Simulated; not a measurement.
## CSO: moving C off its site

CSO, R3m, a = 6.588 Å, c = 6.071 Å (as given, not relaxed at this level: -0.6 GPa, forces to 0.96 eV/Å). The structure is a Materials Project entry; whether it is the stable form wasn't checked. The program: PBE+D3(BJ), PAW, 420 eV, Γ-centred 6×6×6 mesh on 3 atoms, Gaussian smearing 0.05 eV; no spin polarisation.

```
C S O
1.0
     3.29399    1.90179    2.02352
    -3.29399    1.90179    2.02352
     0.00000   -3.80357    2.02352
C S O
1 1 1
Direct
  0.79770 0.79770 0.79770
  0.54100 0.54100 0.54100
  0.99149 0.99149 0.99149
```

Atom 1 (C) moves by x along the unit vector (0.000, 1.000, 0.000), with its periodic images; all else is held. y is the free energy of the cell over the start, F the force along the path summed over the moved atoms.

| x (Å) | y (meV) | F (eV/Å) |
| --- | --- | --- |
| -0.3000 | 447.3 | 3.25 |
| -0.2250 | 241.0 | 2.27 |
| -0.1500 | 103.3 | 1.42 |
| -0.0750 | ? | ? |
| 0.0000 | 0.0 | 0.00 |
| 0.0750 | 25.2 | -0.68 |
| 0.1500 | 103.3 | -1.42 |
| 0.2250 | 241.0 | -2.27 |
| 0.2625 | 335.0 | -2.75 |
| 0.3000 | 447.6 | -3.26 |

Problem. Fit y = c2 x² + c3 x³ + c4 x⁴ to the energies of the other rows, give the force constant, and predict energy and force of the missing row.

Solution. Least squares on the rows shown. y = 4480.3 x² + 6.5444 x³ + 5470.4 x⁴. The force constant is 2 c2 = 8.96 eV/Å² (for all images moving together, not for a lone atom). The force −dy/dx at the missing row is 0.68 eV/Å (computed 0.68). At x = -0.0750 the fit asked for gives 25.4 meV. The run gave 25.2 meV, so the fit is 0.2 meV too high, within twice the rms miss on the fitted rows (0.2 meV).

Timing: 10 of the runs behind this (PBE+D3(BJ) single point; inputs of 3 atoms) took 1.2 to 2.3 s of wall time each (median 2.2 s), on one thread (processor not recorded). Launch command: `dft run input.yaml --threads 1 --pin off --max-ram 1228MiB --backend cpu --events-out ev --progress --plain --runs-dir out`. The program was a development build.
